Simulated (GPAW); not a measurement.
Runs of GPAW 26.7.0 on Ca. Symmetry: Im-3m, No. 229, cubic system. Conventional cell: a = 4.480 Å, b = 4.480 Å, c = 4.480 Å, α = 90.00°, β = 90.00°, γ = 90.00°. Ca (site symmetry m-3m) has 8 Ca at 3.88 Å as nearest neighbours. This isn't the form of Ca at room conditions, which is fcc.

```csv
task,level,potentials or basis,cell,smearing,maxiter,optimizer,fmax,max steps,target pressure,other keys,gap on the mesh (eV),pressure (GPa),relaxed volume (Å³/atom)
relaxation of cell and atoms,PBEsol,"PAW data sets generated in the run's folder for this functional, pw",relaxed to 5 GPa,fermi-dirac 0.05 eV,150,BFGS,0.02 eV/Å,60,5 GPa,-,none,4.9,-
Fermi surface,WC,"PAW data sets generated in the run's folder for this functional, pw",as given,marzari-vanderbilt 0.025 eV,75,-,-,-,-,"several, not listed",none,-1.5,-
relaxation of cell and atoms,BLYP+D3(BJ),"PAW data sets generated in the run's folder for this functional, pw",relaxed,fermi-dirac 0.05 eV,150,BFGS,0.02 eV/Å,60,-,-,none,-0.1,37.18
relaxation of cell and atoms,PBEsol,"PAW data sets generated in the run's folder for this functional, pw",relaxed to 20 GPa,fermi-dirac 0.05 eV,150,BFGS,0.02 eV/Å,60,20 GPa,-,none,19.9,-
relaxation of cell and atoms,PBEsol,"PAW data sets generated in the run's folder for this functional, pw",relaxed to 10 GPa,fermi-dirac 0.05 eV,150,BFGS,0.02 eV/Å,60,10 GPa,-,none,9.9,-
relaxation of cell and atoms,PBEsol,"PAW data sets generated in the run's folder for this functional, pw",relaxed to 30 GPa,fermi-dirac 0.05 eV,150,BFGS,0.02 eV/Å,60,30 GPa,-,none,30.0,-
Fermi surface,revPBE,"the program's PAW data sets (release 1.2.1) made for this functional, pw",as given,fermi-dirac 0.05 eV,150,-,-,-,-,-,none,-0.3,-
single point,PBE,"GPAW PAW data sets (gpaw-data 1.2.1), pw",as given,fermi-dirac 0.05 eV,150,-,-,-,-,-,none,(b),-
relaxation of cell and atoms,BLYP,"PAW data sets generated in the run's folder for this functional, pw",relaxed,fermi-dirac 0.05 eV,150,BFGS,0.02 eV/Å,60,-,-,none,0.0,(a)
```

Alike in all rows: no spin polarisation; k mesh 8 × 8 × 8; cutoff (eV) 600.

Task: Estimate the missing entries.

Result: (a) 42.27; (b) -0.9.

Caveats: the real-space grid changes only in steps as the cell moves (some runs); the volume moved by over 15 % at a fixed basis, so the end points are rough (some runs); the cell was measured hot, at 740 K (some runs); this smearing can pin the Fermi level at a band edge (some runs); pairwise dispersion overbinds metals, which lowers pressure and volume (some runs); the density grid can change from cell to cell, which puts small steps into energies and stress (some runs).

A gap of «none» marks a metal or a gap under the smearing width.

Timing: 9 timed runs behind this needed 13 to 42 s of wall time each (median 33 s), on one thread of Arm Neoverse V1 or Intel Xeon at 2.8 GHz (Skylake/Cascade Lake). Among them: PBE single point, 13 s; BLYP cell relaxation, 33 s; PBEsol cell relaxation (4 runs), 33 to 36 s each; BLYP+D3(BJ) cell relaxation, 42 s. The times give a sense of scale, and aren't a controlled comparison. The hosts were shared with other jobs.
